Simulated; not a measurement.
**Ti₆O: a faulty run and its cure**

The input below was meant for crystalline Ti₆O, with PBE, plane waves and PAW.

```yaml
crystal:
  lattice:
    - [5.1299998608, 0.0, 0.0]
    - [-2.5649999304, 4.4427102009, 0.0]
    - [0.0, 0.0, 4.74]
  atoms:
    - { symbol: Ti, position: [0.333, 0.0, 0.25] }
    - { symbol: Ti, position: [0.0, 0.333, 0.25] }
    - { symbol: Ti, position: [0.667, 0.667, 0.25] }
    - { symbol: Ti, position: [0.0, 0.667, 0.75] }
    - { symbol: Ti, position: [0.667, 0.0, 0.75] }
    - { symbol: Ti, position: [0.333, 0.333, 0.75] }
    - { symbol: O, position: [0.0, 0.0, 0.0] }
basis:
  ecutwfc: 110
kpoints:
  mp_grid: { grid: [12, 12, 8] }
hamiltonian:
  xc: pbe
scf:
  occupations: { method: gaussian, width: 0.1 }
  max_iter: 89
output:
  forces: true
  stress: true
  eigenvalues: true
```

Command:

```bash
dft run input.yaml --threads 2 --pin off --max-ram 5120MiB --backend cpu --events-out ev --progress --plain --runs-dir out
```

From the log (HF is the Harris–Foulkes energy, dr2 the density residual in eV):

```text
Warning: basis.ecutwfc = 110 eV is below the records' recommended 420 eV, and the density's cutoff is lower with it unless basis.ecutrho_ratio is high enough to keep the records' density cutoff: compare with a run at a higher cutoff
Pseudopotential: Ti, paw, valence charge 12, recommended cutoff 420 eV (normal)
Pseudopotential: O, paw, valence charge 6, recommended cutoff 420 eV (normal)
Crystal: 7 atoms, lattice volume = 108.030 Å³
Basis set: ecut = 110 eV, 279 PW (Γ), exchange–correlation on 36×36×36 points (8 copies of the dense FFT grid, shifted against one another)
Bands: 47, of which v1, the nominal top of the filled ones, is band 39 counted from 1 (38 counted from 0)
Symmetry: 12 space group operations
Space group: P-31m (ITA 162), of the structure as read, at distance tolerance 4.8e-5 Å
k-points: 131 of 1152
Initial density: superposition of atomic densities, corrected by the library's trained network
SCF iter   1: HF=-15240.456656 eV  Δρ=4.86e-1  dr2=1.66e2
SCF iter   2: HF=-15158.536942 eV  Δρ=2.71e-1  dr2=5.14e1
SCF iter   3: HF=-15125.369327 eV  Δρ=1.94e-2  dr2=2.35e-1
SCF iter   4: HF=-15125.860800 eV  Δρ=9.07e-3  dr2=7.37e-2
   ...
SCF iter   7: HF=-15125.871362 eV  Δρ=4.46e-5  dr2=1.97e-6
SCF iter   8: HF=-15125.871363 eV  Δρ=1.03e-5  dr2=1.15e-7
SCF iter   9: F=-15125.871363 eV  HF=-15125.871363 eV  Δρ=1.77e-6  dr2=3.88e-9
SCF 1 converged in 9 iterations: F = -15125.871363 eV  dr2 = 3.88e-9
SCF converged after 9 iterations
Free energy (F): -15125.871363 eV
E sigma→0 (E₀):  -15125.852033 eV
Entropy (-TS):   -0.038660 eV (-5.523 meV/atom)
Fermi energy:    15.334588 eV
--- Forces (eV/Å), atoms counted from 1 ---
  atom   1  Ti     1.05699334    -0.00000000     1.30000979
  atom   2  Ti    -0.52849667     0.91538309     1.30000979
  atom   3  Ti    -0.52849667    -0.91538309     1.30000979
  atom   4  Ti     0.52849667    -0.91538309    -1.30000979
  atom   5  Ti    -1.05699334     0.00000000    -1.30000979
  atom   6  Ti     0.52849667     0.91538309    -1.30000979
  atom   7  O      0.00000000     0.00000000     0.00000000
--- Stress (GPa, compression-positive) ---
      -53.534234       0.000000       0.000000
        0.000000     -53.534234       0.000000
        0.000000       0.000000     -45.663170
  P = ⅓ Tr σ = -50.9105 GPa (-509.105 kbar)
```

Question: The run converged, but its numbers aren't those of the intended crystal and state. Why?

Answer: The fault is a cutoff far under the potentials' need. The plane waves can't represent the pseudo-wavefunctions. The cure is the recommended cutoff.

Mended input, as a difference (which also takes the iteration limit of the reference run):

```diff
 basis:
-  ecutwfc: 110
+  ecutwfc: 420
 scf:
-  max_iter: 89
```

The mended run converges, with a largest force of 0.486 eV/Å, no gap. The faulty run's energy lay 63.24 eV per atom higher.

The mended run took 50 s on 2 threads of Intel(R) Xeon(R) Processor @ 2.50GHz (Skylake/Cascade Lake), with other jobs on the host, peak memory 0.73 GiB.